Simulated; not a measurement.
## Deforming Mg₂Si

```
CELL_PARAMETERS angstrom
0.00000 3.19500 3.19500
3.19500 0.00000 3.19500
3.19500 3.19500 0.00000
ATOMIC_POSITIONS crystal
Mg 0.25000 0.25000 0.25000
Mg 0.75000 0.75000 0.75000
Si 0.00000 0.00000 0.00000
```

Atom numbers follow the list: Mg1, Mg2, Si3.

Conventional cell: a = 6.390 Å, b = 6.390 Å, c = 6.390 Å, α = 90.00°, β = 90.00°, γ = 90.00°. Mg (atom 1) has 4 Si at 2.77 Å as nearest neighbours. Around Si (atom 3) lie 8 Mg at 2.77 Å.

The cell is COD entry 9009039, as deposited and not checked against the literature; nothing was relaxed. It differs from other determinations.

These are results of DFT, PBE, all-electron LAPW, scalar-relativistic, not measurements.

The runs use a Γ-centred 9×9×9 k mesh, Fermi–Dirac smearing of 0.05 eV, basis error target 0.5 meV/atom, no spin polarisation.

The unchanged cell is at -0.65 GPa.

Semilocal functionals give too small gaps.

x, y and z are the Cartesian axes of the cell as listed; fractional coordinates follow a strain, and an engineering shear is twice the off-diagonal strain component.

(1) One change gave: energy change +8 meV/atom; stress change (xx, yy, zz, yz, xz, xy) 0.16, 0.16, 0.16, -1.25, -1.25, -1.25 GPa, compression positive; change of the force on Mg1 (-0.027, -0.027, -0.027) eV/Å. Which change was it?
A. equal xy, yz and zx engineering shear strains of -2 %
B. equal xy, yz and zx engineering shear strains of -3 %
C. equal xy, yz and zx engineering shear strains of +3 %
D. equal xy, yz and zx engineering shear strains of +1 %
E. equal xy, yz and zx engineering shear strains of +2 %
F. equal xy, yz and zx engineering shear strains of -1 %

## Answers

(1) C. For equal xy, yz and zx engineering shear strains of -3 %: energy change +9 meV/atom; stress change (xx, yy, zz, yz, xz, xy) 0.18, 0.18, 0.18, 1.43, 1.43, 1.43 GPa, compression positive; change of the force on Mg1 (0.063, 0.063, 0.063) eV/Å. For equal xy, yz and zx engineering shear strains of -1 %: energy change under 1 meV/atom; stress change (xx, yy, zz, yz, xz, xy) 0.02, 0.02, 0.02, 0.46, 0.46, 0.46 GPa, compression positive; change of the force on Mg1 (0.016, 0.016, 0.016) eV/Å. For equal xy, yz and zx engineering shear strains of +2 %: energy change +3 meV/atom; stress change (xx, yy, zz, yz, xz, xy) 0.07, 0.07, 0.07, -0.85, -0.85, -0.85 GPa, compression positive; change of the force on Mg1 (-0.021, -0.021, -0.021) eV/Å. For equal xy, yz and zx engineering shear strains of -2 %: energy change +4 meV/atom; stress change (xx, yy, zz, yz, xz, xy) 0.08, 0.08, 0.08, 0.93, 0.93, 0.93 GPa, compression positive; change of the force on Mg1 (0.037, 0.037, 0.037) eV/Å. For equal xy, yz and zx engineering shear strains of +1 %: energy change under 1 meV/atom; stress change (xx, yy, zz, yz, xz, xy) 0.02, 0.02, 0.02, -0.44, -0.44, -0.44 GPa, compression positive; change of the force on Mg1 (-0.012, -0.012, -0.012) eV/Å.

Timing: 7 timed runs behind this (inputs of 3 atoms) took 7.5 to 16 s of wall time each (median 11 s), on one thread of various Arm Neoverse and Intel Xeon processors. Launch command: `dft run input.yaml --threads 1 --pin off --max-ram 4096MiB --backend cpu --events-out ev --progress --plain --runs-dir out`. The hosts were shared with other jobs. The program was a development build.
